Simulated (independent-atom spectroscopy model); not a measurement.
Simulated ion backscattering from a thin film (Rutherford cross sections with L'Ecuyer screening, mean atomic weights, no energy loss or resonances); ideal resolution, and atoms about as light as the ion give no peak. Conditions: 2 MeV ⁷Li ions, scattering angle 160°.

**Question.** Which composition gives this spectrum?

```
energy (keV)  relative intensity
         817                 3.9
        1505               100.0
```

In this model the signal per atom, relative to the largest, is 0.118 for the peak at 817, 1.00 for the peak at 1505.

A. MoP₄
B. Mo₃P
C. Mo₈P₅
D. MoP

**Answer.** B. Assignments: 817 P, 1505 Mo. Intensity over signal per atom gives P 3.9/0.118 ≈ 33, Mo 100.0/1.00 ≈ 100, in the ratio 1 : 3.
